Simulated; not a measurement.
# ZrCl2: the cost of one run

Method: DFT PBE, scalar-relativistic, plane waves, PAW.

1 further run of the same task is left out (set aside as unsound or not needed).

### 1 Starting point

It takes space group R3m (No. 160, trigonal). Conventional cell: a = 3.382 Å, b = 3.382 Å, c = 19.380 Å, α = 90.00°, β = 90.00°, γ = 120.00°. Zr (site symmetry 3m) is surrounded by 6 Cl at 2.58 to 2.59 Å. Cl (site symmetry 3m) has 3 Zr at 2.59 Å as nearest neighbours. Cl (site symmetry 3m) has 3 Zr at 2.58 Å as nearest neighbours.

Structure file:

```cif
data_structure
_symmetry_space_group_name_H-M 'P 1'
_symmetry_Int_Tables_number 1
_cell_length_a 6.7486
_cell_length_b 6.7486
_cell_length_c 6.7486
_cell_angle_alpha 29.022
_cell_angle_beta 29.022
_cell_angle_gamma 29.022
_cell_volume 63.99
loop_
_atom_site_label
_atom_site_type_symbol
_atom_site_fract_x
_atom_site_fract_y
_atom_site_fract_z
_atom_site_occupancy
Zr1 Zr 0.00000 0.00000 0.00000 1
Cl1 Cl 0.57900 0.57900 0.57900 1
Cl2 Cl 0.75400 0.75400 0.75400 1
```

The structure comes from the Crystallography Open Database.

### 2 A change within the space group

What differs from the listed cell: strain xx, yy, zz, yz, xz, xy = +0.4, +0.4, -2.6, +0.0, +0.0, +0.0 %; atoms moved by 0.15 Å root mean square, at most 0.21 Å.

input.yaml

```yaml
crystal:
  lattice:
    - [1.6969696829, 0.9797459032, 6.2890038]
    - [-1.6969696829, 0.9797459032, 6.2890038]
    - [0.0, -1.9594918064, 6.2890038]
  atoms:
    - { symbol: Zr, position: [-0.0065032986, -0.0065032986, -0.0065032986] }
    - { symbol: Cl, position: [0.5898766275, 0.5898766275, 0.5898766275] }
    - { symbol: Cl, position: [0.749626671, 0.749626671, 0.749626671] }
basis:
  ecutwfc: 420
kpoints:
  mp_grid: { grid: [9, 9, 9] }
hamiltonian:
  xc: pbe
scf:
  occupations: { method: gaussian, width: 0.02 }
output:
  forces: true
  stress: true
  eigenvalues: true
```

What time and memory should one allow on 1 thread of an x86-64 CPU, shared host?

About 4.9 s, with a peak of 0.45 GiB.
